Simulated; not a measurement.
# CsCdF3: trial inputs, part 2 of 2

Aim: change settings of a sound input for CsCdF3 at random, sound and unsound, see how each run ends, and step back from each failure until it runs.

DFT PBE, scalar-relativistic, plane waves, PAW for the reference; the trials change it, as their inputs show. The steps go on from the part before.

These settings were drawn at random to show what each does; none of the numbers is a converged property of the crystal.

The input of step 2, to which the differences refer:

```yaml
crystal:
  lattice:
    - [4.48681068, 0.0, 0.0]
    - [0.0, 4.48681068, 0.0]
    - [0.0, 0.0, 4.48681068]
  atoms:
    - { symbol: Cs, position: [0.0, 0.0, 0.0] }
    - { symbol: Cd, position: [0.5, 0.5, 0.5] }
    - { symbol: F, position: [0.0, 0.5, 0.5] }
    - { symbol: F, position: [0.5, 0.0, 0.5] }
    - { symbol: F, position: [0.5, 0.5, 0.0] }
basis:
  ecutwfc: 420
kpoints:
  mp_grid: { grid: [4, 4, 4] }
hamiltonian:
  xc: pbe
scf:
  occupations: { method: gaussian, width: 0.1 }
output:
  forces: true
  stress: true
  eigenvalues: true
```

**7. Trial 4**

Edit input.yaml of step 2 so:

```diff
@@ -12,9 +12,18 @@
 basis:
-  ecutwfc: 420
+  ecutwfc: 0
 kpoints:
-  mp_grid: { grid: [4, 4, 4] }
+  mp_grid: { grid: [2, 2, 2] }
 hamiltonian:
-  xc: pbe
+  xc: pbesol
+  dispersion: d3bj
 scf:
-  occupations: { method: gaussian, width: 0.1 }
+  occupations: { method: cold, width: 0.04 }
+  n_extra_bands: 1
+  mixing:
+    algorithm: anderson
+    beta: 0.065
+    ndim: 4
+    preconditioner: kerker_dos
+  convergence: { dr2_threshold: "1e-10 eV" }
+  max_iter: 100
 output:
```

The run is started by

```
> dft run input.yaml --threads 1 --pin off --max-ram 1331MiB --backend cpu --events-out ev --progress --plain --runs-dir out
```

Standard output:

```text
Error: invalid value for `basis.ecutwfc`: must be finite and > 0; got 0 eV
```

It took 0.86 s on 1 thread, shared host; peak memory 0.09 GiB.

The program refuses the input.

**8. Trial 4, with the wavefunction cutoff set back**

Edit input.yaml of step 7 so:

```diff
@@ -12,3 +12,3 @@
 basis:
-  ecutwfc: 0
+  ecutwfc: 420
 kpoints:
```

The run is started by

```
> dft run input.yaml --threads 1 --pin off --max-ram 1331MiB --backend cpu --events-out ev --progress --plain --runs-dir out
```

Standard output (excerpt; [...] marks lines left out):

```text
Warning: RAYON_NUM_THREADS=1 ignored (pool sized by the plan → 1); use --threads N
scf.n_extra_bands = 1 over 25 filled bands (N_el = 50.0): the run solves 26 bands
[...]
Pseudopotentials: kind: paw
Pseudopotential: Cs, paw, valence charge 9, recommended cutoff 420 eV (normal), Cs.paw
Pseudopotential: Cd, paw, valence charge 20, recommended cutoff 420 eV (normal), Cd.paw
Pseudopotential: F, paw, valence charge 7, recommended cutoff 420 eV (normal), F.paw
Functional definition: PBEsol
[...]
Crystal: 5 atoms, lattice volume = 90.326 Å³
Basis set: ecut = 420 eV, 1791 PW (Γ), exchange–correlation on 60×60×60 points (8 copies of the dense FFT grid, shifted against one another)
Bands: 26, of which v1, the nominal top of the filled ones, is band 25 counted from 1 (24 counted from 0)
Symmetry: 48 space group operations
Space group: Pm-3m (ITA 221), of the structure as read, at distance tolerance 4.5e-5 Å
[...]
Free energy (F): -16175.772358 eV
[...]
E sigma→0 (E₀):  -16175.772358 eV
Fermi energy:    6.333408 eV
Step filling:    the computed levels leave a gap of 3.1965 eV = 79.9 smearing widths at the electron count; against every level under it full and every level over it empty, smearing changes F+E_penalty+E_count by +0.00e0 meV and its σ→0 estimate by +0.00e0 meV
[...]
--- Forces (eV/Å), atoms counted from 1 ---
  atom   1  Cs    -0.00000000     0.00000000     0.00000000
  atom   2  Cd    -0.00000000     0.00000000     0.00000000
  atom   3  F     -0.00000000    -0.00000000     0.00000000
  atom   4  F      0.00000000     0.00000000     0.00000000
  atom   5  F      0.00000000     0.00000000     0.00000000
[...]
--- Stress (GPa, compression-positive) ---
       -2.298661       0.000000       0.000000
        0.000000      -2.298661       0.000000
        0.000000       0.000000      -2.298661
  P = ⅓ Tr σ = -2.2987 GPa (-22.987 kbar)
--- Band table (eV) ---
[... band rows left out ...]
[...]
```

Wall time 6.9 s (1 thread of an x86-64 CPU, shared host); peak memory 0.33 GiB.

The run converges in 20 SCF iterations on 4 irreducible k-points: pressure -2.30 GPa, gap between the k-points 3.20 eV.

**9. Trial 5**

Edit input.yaml of step 2 so:

```diff
@@ -11,6 +11,6 @@
     - { symbol: F, position: [0.5, 0.5, 0.0] }
-basis:
-  ecutwfc: 420
+  symmetry: { time_reversal: false }
+basis: {}
 kpoints:
-  mp_grid: { grid: [4, 4, 4] }
+  mp_grid: { grid: [1, 1, 1], shift: [0.25, 0.25, 0.25] }
 hamiltonian:
```

The run is started by

```
> dft run input.yaml --threads 1 --pin off --max-ram 1331MiB --backend cpu --events-out ev --progress --plain --runs-dir out
```

Standard output:

```text
Error: inconsistent input (crystal.symmetry.time_reversal, crystal.symmetry.detect): time_reversal: false is refused where crystal.symmetry.detect is not typed false — with detection left on, false cannot take time reversal from the run: detection, or the section that takes its place, decides whether it is kept; type detect: false (a key that needs symmetry detection or time reversal refuses this as the deck is read) to solve every point of the mesh, or of kpoints.list, by itself, or drop time_reversal
```

It took 0.06 s on 1 thread, shared host; peak memory 0.05 GiB.

The program refuses the input.

**10. Trial 5, with the symmetry keys set back**

Edit input.yaml of step 9 so:

```diff
@@ -11,3 +11,2 @@
     - { symbol: F, position: [0.5, 0.5, 0.0] }
-  symmetry: { time_reversal: false }
 basis: {}
```

The run is started by

```
> dft run input.yaml --threads 1 --pin off --max-ram 1331MiB --backend cpu --events-out ev --progress --plain --runs-dir out
```

Standard output (excerpt; [...] marks lines left out):

```text
[...]
SCF converged after 8 iterations
Free energy (F): -16354.157621 eV
[...]
E sigma→0 (E₀):  -16354.157621 eV
Fermi energy:    7.192345 eV
[...]
--- Forces (eV/Å), atoms counted from 1 ---
  atom   1  Cs    -0.00000000     0.00000000    -0.00000000
  atom   2  Cd     0.00000000    -0.00000000     0.00000000
  atom   3  F      0.00000000    -0.00000000     0.00000000
  atom   4  F      0.00000000     0.00000000     0.00000000
  atom   5  F      0.00000000     0.00000000     0.00000000
[...]
--- Stress (GPa, compression-positive) ---
        2.723282      -4.007258      -4.007258
       -4.007258       2.723282      -4.007258
       -4.007258      -4.007258       2.723282
  P = ⅓ Tr σ = 2.7233 GPa (27.233 kbar)
--- Band table (eV) ---
[...]
```

It took 3.7 s on 1 thread of an x86-64 CPU, shared host; peak memory 0.32 GiB.

The run converges in 8 SCF iterations on 1 irreducible k-points: energy 6.38 meV per atom above the reference, pressure 2.72 GPa, gap between the k-points 6.46 eV.

**11. Trial 6**

Edit input.yaml of step 2 so:

```diff
@@ -12,3 +12,3 @@
 basis:
-  ecutwfc: 420
+  ecutwfc: "23 Ry"
 kpoints:
@@ -16,5 +16,7 @@
 hamiltonian:
-  xc: pbe
+  xc: lda
 scf:
   occupations: { method: gaussian, width: 0.1 }
+  mixing: { ndim: 3 }
+  max_iter: 80
 output:
```

The run is started by

```
> dft run input.yaml --threads 1 --pin off --max-ram 1331MiB --backend cpu --events-out ev --progress --plain --runs-dir out
```

Standard output (excerpt; [...] marks lines left out):

```text
Warning: basis.ecutwfc = 312.930941828862 eV is below the records' recommended 420 eV, and the density's cutoff is lower with it unless basis.ecutrho_ratio is high enough to keep the records' density cutoff: compare with a run at a higher cutoff
Warning: RAYON_NUM_THREADS=1 ignored (pool sized by the plan → 1); use --threads N
[...]
Pseudopotentials: kind: paw
Pseudopotential: Cs, paw, valence charge 9, recommended cutoff 420 eV (normal), Cs.paw
Pseudopotential: Cd, paw, valence charge 20, recommended cutoff 420 eV (normal), Cd.paw
Pseudopotential: F, paw, valence charge 7, recommended cutoff 420 eV (normal), F.paw
Functional definition: SPW92
[...]
Crystal: 5 atoms, lattice volume = 90.326 Å³
Basis set: ecut = 312.930941828862 eV, 1141 PW (Γ)
Bands: 30, of which v1, the nominal top of the filled ones, is band 25 counted from 1 (24 counted from 0)
Symmetry: 48 space group operations
Space group: Pm-3m (ITA 221), of the structure as read, at distance tolerance 4.5e-5 Å
k-points: 10 of 64
[...]
SCF iter   1: F=—  HF=-16006.578278 eV  |F-HF|=—  |Δ(HF+E_count)|=         —  Δρ=3.23e-2  dr2=4.61e-1  ethr=1.77e-3  ⟨swp⟩=5.8  Hψ=1207  notcnv=0
[...]
SCF iter   8: F=-16006.437127 eV  HF=-16006.437127 eV  |F-HF|=3.55e-8  |Δ(HF+E_count)|=   6.77e-8  Δρ=1.03e-5  dr2=8.11e-8  ethr=2.00e-10  ⟨swp⟩=3.0  Hψ=1096  notcnv=0
[...]
SCF converged after 8 iterations
Free energy (F): -16006.437127 eV
[...]
E sigma→0 (E₀):  -16006.437127 eV
Fermi energy:    5.913339 eV
[...]
--- Forces (eV/Å), atoms counted from 1 ---
  atom   1  Cs     0.00000000    -0.00000000     0.00000000
  atom   2  Cd     0.00000000     0.00000000     0.00000000
  atom   3  F      0.00000000    -0.00000000     0.00000000
  atom   4  F     -0.00000000    -0.00000000    -0.00000000
  atom   5  F      0.00000000     0.00000000    -0.00000000
[...]
--- Stress (GPa, compression-positive) ---
       -4.732321      -0.000000       0.000000
       -0.000000      -4.732321       0.000000
       -0.000000       0.000000      -4.732321
  P = ⅓ Tr σ = -4.7323 GPa (-47.323 kbar)
--- Band table (eV; the first three rows and the last of 10) ---
[...]
```

Wall time 4.3 s (1 thread of an x86-64 CPU, shared host); peak memory 0.32 GiB.

The run converges in 8 SCF iterations on 10 irreducible k-points: pressure -4.73 GPa, gap between the k-points 3.06 eV. It warns that the cutoff lies under the recommended one.

**12. Summary of the trials**

This closing draws on all 2 parts.

| trial | keys drawn | first outcome | set back | last run, energy against the reference (per atom) | its CPU time |
| --- | --- | --- | --- | --- | --- |
| 1 | the band count, the wavefunction cutoff, the k-points, the outputs asked | converged | none | 18.0 meV | 1.6 s |
| 2 | the SCF limits, the k-points, the task, the functional | refused | the task | n/a | 1.6 s |
| 3 | the SCF limits, the density cutoff | converged | none | 0.13 meV | 3.9 s |
| 4 | the band count, the dispersion correction, the wavefunction cutoff, the SCF limits, the k-points, the mixing, the occupations, the functional | refused | the wavefunction cutoff | n/a | 3.6 s |
| 5 | the wavefunction cutoff, the k-points, the symmetry keys | refused | the symmetry keys | 6.38 meV | 1.7 s |
| 6 | the wavefunction cutoff, the mixing, the functional | converged | none | n/a | 2.7 s |

Of the 6 drawn inputs in this table 3 converged at once. Energies (at zero smearing) are compared only where functional, U, dispersion, potentials, charge, fields and number of atoms are the reference's. Settings here are deliberately varied, not converged.
